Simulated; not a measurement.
## What moves the pressure of InSb?

```yaml
crystal:
  lattice:
    - [0.00000, 3.23910, 3.23910]
    - [3.23910, 0.00000, 3.23910]
    - [3.23910, 3.23910, 0.00000]
  atoms:
    - { symbol: In, position: [0.00000, 0.00000, 0.00000] }
    - { symbol: Sb, position: [0.75000, 0.75000, 0.75000] }
```

Atoms are numbered in the order listed.

The cell is COD entry 9008853, as deposited and not checked against the literature; nothing was relaxed.

Level of theory: DFT, PBE, all-electron LAPW, scalar-relativistic.

Settings: a Γ-centred 10×10×10 k mesh, Fermi–Dirac smearing of 0.03 eV, basis error target 0.25 meV/atom, no spin polarisation.

Spin–orbit coupling is off unless a change turns it on.

In this reference run the pressure is 3.2 GPa (positive in compression). Each change below is made alone, on the same k mesh, with fractional coordinates held unless an atom is moved; x, y and z are the Cartesian axes.

Problem. Order the changes by the shift of the pressure, most negative first.
A. equal xy, yz and zx engineering shear strains of +2 %
B. volume scaled by 0.98
C. volume scaled by 0.99
D. x and y strained by +3 %, z held
E. volume scaled by 1.02
F. volume scaled by 1.01

Solution. D (-2.7 GPa), E (-1.0 GPa), F (-0.5 GPa), A (+0.1 GPa), C (+0.5 GPa), B (+1.1 GPa).

Cost: 7 timed runs behind this (inputs of 2 atoms) took 18 s to 1.8 min of wall time each (median 39 s), on one thread of various Arm Neoverse and Intel Xeon processors. Launch command of the longest: `dft run input.yaml --threads 1 --pin off --max-ram 3072MiB --backend cpu --events-out ev --progress --plain --runs-dir out`. The hosts were shared with other jobs. The program was a development build.
